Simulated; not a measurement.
# Relaxation of ZrGe2

The start is ZrGe2, a crystal from a database, its volume scaled a little. Where does it settle when we relax cell and atoms at 5 GPa, and what is it like there?

All numbers below are computed with an electronic-structure code (DFT, PBE, no spin polarisation, plane waves, PAW).

### Step 1. The cell

It takes space group Cmcm (No. 63, orthorhombic). Conventional cell: a = 3.844 Å, b = 15.192 Å, c = 3.815 Å, α = 90.00°, β = 90.00°, γ = 90.00°. Ge (site symmetry m2m) has 4 Ge at 2.71 Å and 4 Zr at 2.90 to 2.91 Å as nearest neighbours. Zr (site symmetry m2m) has 10 Ge at 2.80 to 3.16 Å as nearest neighbours. Ge (site symmetry m2m) is surrounded by 2 Ge at 2.62 Å and 4 Zr at 2.80 Å.

Coordinates:

```cif
data_structure
_symmetry_space_group_name_H-M 'P 1'
_symmetry_Int_Tables_number 1
_cell_length_a 3.8443
_cell_length_b 7.8356
_cell_length_c 3.8152
_cell_angle_alpha 90.000
_cell_angle_beta 90.000
_cell_angle_gamma 75.800
_cell_volume 111.41
loop_
_atom_site_label
_atom_site_type_symbol
_atom_site_fract_x
_atom_site_fract_y
_atom_site_fract_z
_atom_site_occupancy
Ge1 Ge 0.75000 0.50000 0.75000 1
Ge2 Ge 0.25000 0.50000 0.25000 1
Zr1 Zr 0.10600 0.78800 0.75000 1
Zr2 Zr 0.89400 0.21200 0.25000 1
Ge3 Ge 0.44100 0.11800 0.75000 1
Ge4 Ge 0.55900 0.88200 0.25000 1
```

The first density is read from a saved solution for the starting cell.

### Step 2. Relaxing

input.yaml reads:

```yaml
crystal:
  lattice:
    - [3.84432, 0.0, 0.0]
    - [1.92216, -7.596217, 0.0]
    - [0.0, 0.0, -3.815203]
  atoms:
    - { symbol: Ge, position: [0.75, 0.5, 0.75] }
    - { symbol: Ge, position: [0.25, 0.5, 0.25] }
    - { symbol: Zr, position: [0.106, 0.788, 0.75] }
    - { symbol: Zr, position: [0.894, 0.212, 0.25] }
    - { symbol: Ge, position: [0.441, 0.118, 0.75] }
    - { symbol: Ge, position: [0.559, 0.882, 0.25] }
  symmetry: { tolerance: 0.0003 }
kpoints:
  mp_grid: { grid: [6, 6, 5], shift: [0, 0, 0] }
magnetization:
  spin_polarized: false
scf:
  occupations: { method: fermi_dirac }
  lower_state_search: "off"
hamiltonian:
  pseudopotentials: { kind: paw }
  xc: pbe
basis:
  ecutwfc: 420
  fft_grid_basis: typed
relax:
  max_steps: 80
  cell: { p_target: 5.0 }
output:
  forces: true
  stress: true
  eigenvalues: true
  bader: true
  populations: true
  elf: true
  write_potential: true
  volumetric_format: npy
  dos:
    e_range: [-12, 8]
    de: 0.05
    projected: { site_lists: { Ge: [Ge], Zr: [Zr] } }
  write_density: true
checkpoint:
  read: saved_state
```

Launch:

```
> dft run input.yaml --threads 2 --pin off --max-ram 3584MiB --backend cpu --events-out ev --progress --plain --runs-dir out
```

Q: Predict the outcome of this session. Wanted: moves; largest move; cell; volume; pressure at the end; character; Bader charges.

As calculated:

| quantity | value |
| --- | --- |
| moves | 4 |
| largest move | 0.03 Å (Zr) |
| space group (0.01 Å), before / after | Cmcm / Cmcm |
| cell | a = 3.805 Å, b = 7.670 Å, c = 3.760 Å, α = 90.00°, β = 90.00°, γ = 75.64° |
| volume | 17.72 Å³/atom (-4.6 %) |
| pressure at the end | 5.00 GPa |
| character | metal |
| density of states, mean within 0.25 eV of the Fermi level | 0.63 per eV per cell |
| Bader charges | Ge -0.82 to -0.50, Zr +1.32 e |

**Reading.** The volume shrank by 4.6 %, and the largest move of an atom is 0.03 Å apart from the change of the cell. The run held to 8 symmetry operations, so a lower structure without them is not ruled out. Bands cross the Fermi level: a metal; within 0.25 eV of the Fermi level the density of states averages 0.63 per eV per cell, mostly Zr d (55 %) and Ge p (34 %), but it varies sharply: 0.3 at the Fermi level itself, on this mesh. Zr loses most charge (+1.32 e on average) and Ge gains most (-0.66 e).

Caveats: the k mesh is coarse for a cell without a gap.

Timing: the run behind this (6 atoms in its input) took 74 s of wall time on 2 threads of Arm Neoverse V2. The host was shared with other jobs. The program was a development build.
